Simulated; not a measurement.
## Sb: the effect of functional

Sb:

```xyz
1
Lattice="-1.5444 1.5444 2.6566 1.5444 -1.5444 2.6566 1.5444 1.5444 -2.6566" Properties=species:S:1:pos:R:3 pbc="T T T"
Sb    0.0000    0.0000    0.0000
```

This isn't the form of Sb at room conditions, which is rhombohedral.

The cell isn't the ideal one: volume scaled by 0.94.

Alike in all runs:

```yaml
Program: an electronic-structure code
Task: single point
Potentials_or_basis: all-electron LAPW, scalar-relativistic
Cutoff: 196 eV (chosen from the basis error)
Basis_error_allowed: 0.001 eV/atom
k_mesh: 12 × 12 × 12
Occupations: fermi-dirac, width 0.05 eV
Spin: no spin polarisation
```

```csv
functional,pressure (GPa)
LDA,?
PBEsol,3.2
r2SCAN,6.0
```

Question: What does the run with functional LDA give?

Answer: Pressure 1.9 GPa.

Runs at the PBE level aren't shown here.

Timing: 3 timed runs behind this needed 10 to 13 s of wall time each, on one thread of Intel Xeon Platinum 8488C (Sapphire Rapids). The hosts were shared, so the times are rough. The program was a development build.
